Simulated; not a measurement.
# C on a N site in AlGaN2

All numbers below come from DFT PBE, scalar-relativistic, plane waves, PAW. (420 eV cutoff, 2×2×2 k-mesh, shifted by half a step, Gaussian smearing of 0.01 eV, collinear spin in charge 0 alone)

Host crystal, relaxed:

```
CELL_PARAMETERS angstrom
3.17222 0.00000 0.00000
-1.58611 2.74722 0.00000
0.00000 0.00000 5.14278
ATOMIC_POSITIONS crystal
Al 0.00000 0.00000 0.99930
Ga 0.66667 0.33333 0.49727
N 0.66667 0.33333 0.11166
N 0.00000 0.00000 0.62817
```

Supercell of 36 atoms, rows in host cell vectors: 2 1 1; -1 1 1; -1 -2 1. Atoms relax at the host's cell from a start displaced at random by 0.05 Å near the defect, so other minima may exist. The cell is small, so energies carry finite-size errors of tenths of an eV. The host's Kohn–Sham gap is 2.69 eV. Atoms are taken from and returned to the elements' standard states. Charged cells are corrected for image charges with the computed static dielectric tensor (mean 9.7) and aligned with the host's potential at far atoms (alignment terms reach 0.16 eV; the program doubts the alignment in some charges, where it is up to 0.16 eV). No band-filling term is added, and the Fermi level counts from the host's valence band top.

Defect: C on a N site at (0.667, 0.333, 0.112) of the host cell.

Q: What is the formation energy of the neutral defect?

A: 4.39 eV.

Q: Does the neutral defect carry a moment, and how do its surroundings relax?

A: It changes the cell's moment by 1.00 μB. The nearest neighbours before are 3 Al at 1.92 Å, 1 Ga at 1.98 Å; after relaxation the atoms near the site are 1 Ga at 1.95 Å, 2 Al at 1.97 Å, 1 Al at 1.98 Å; the largest move is 0.06 Å.

Q: Charges +1, 0, -1 were computed. Which is stable where in the gap?

A: Among the charges computed the stable one is 0 at the valence band top, changing to -1 at 0.51 eV. In charge +1 the extra carrier would gain by moving to a band edge of the host, so it isn't bound in the gap. In charge +1, 0 the cell has partly filled bands: a level of the defect may be part filled, the carrier may sit in the host's bands, or levels may cross between the k points, so transitions that involve it are doubtful. Other sites of the defect weren't tried. Levels between neighbouring charges: (+1/0) -0.18 eV, (0/-1) 0.51 eV.

Run times: 8 of the runs behind this needed 1.9 s to 5.3 min of wall time each (median 18 s), on 1 to 4 threads of Arm Neoverse V1 or Intel Xeon at 2.5 GHz (Skylake/Cascade Lake), where recorded. For example: PBE single point, 8.2 s on 4 threads; PBE relaxation (3 runs), 82 s to 5.3 min each on 4 threads. Launch command of the longest: `dft run input.yaml --threads 4 --pin off --max-ram 10240MiB --backend cpu --events-out ev --progress --plain --runs-dir out`. This isn't a like-for-like benchmark. Some machines were shared, and the program was a development build.
